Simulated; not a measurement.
A run of the program:

File input.yaml:

```yaml
crystal:
  lattice:
    - [2.9329758316, 0.0, 0.0]
    - [1.1360450753, 7.2714389683, 0.0]
    - [1.2852847773, -0.0014234636, 7.3028941829]
  atoms:
    - { symbol: V, position: [0.332901, 0.818868, 0.481425], spin: 2.0 }
    - { symbol: V, position: [0.826388, 0.518521, 0.819471], spin: 2.0 }
    - { symbol: V, position: [0.173612, 0.481479, 0.180529], spin: 2.0 }
    - { symbol: V, position: [0.667099, 0.181132, 0.518575], spin: 2.0 }
    - { symbol: O, position: [0.214812, 0.63417, 0.94617] }
    - { symbol: O, position: [0.824, 0.946111, 0.366333] }
    - { symbol: O, position: [0.785188, 0.36583, 0.05383] }
    - { symbol: O, position: [0.176, 0.053889, 0.633667] }
    - { symbol: O, position: [0.130016, 0.296224, 0.380501] }
    - { symbol: O, position: [0.518604, 0.621017, 0.293706] }
    - { symbol: O, position: [0.481396, 0.378983, 0.706294] }
    - { symbol: O, position: [0.869984, 0.703776, 0.619499] }
hamiltonian:
  xc: pbe
  pseudopotentials: { kind: paw }
magnetization:
  spin_polarized: true
kpoints:
  mp_grid: { grid: [9, 4, 4] }
scf:
  occupations: { method: gaussian, width: 0.012 }
output:
  forces: true
  stress: true
  eigenvalues: true
```

Potentials or basis: built-in PAW.

Command:

```sh
$ dft run input.yaml --threads 4 --pin off --max-ram 11264MiB --backend cpu --events-out ev --progress --plain --runs-dir out
```

Hardware: 4 threads of Intel(R) Xeon(R) Processor @ 2.50GHz (Skylake/Cascade Lake), with other jobs on the host.

Estimate the wall time of this run.

Run time: 96 s on 4 threads of Intel(R) Xeon(R) Processor @ 2.50GHz (Skylake/Cascade Lake) (shared host), peak memory 1.3 GiB. Counts: scf iterations 16, plane waves 3039, k points 74, bands 66.
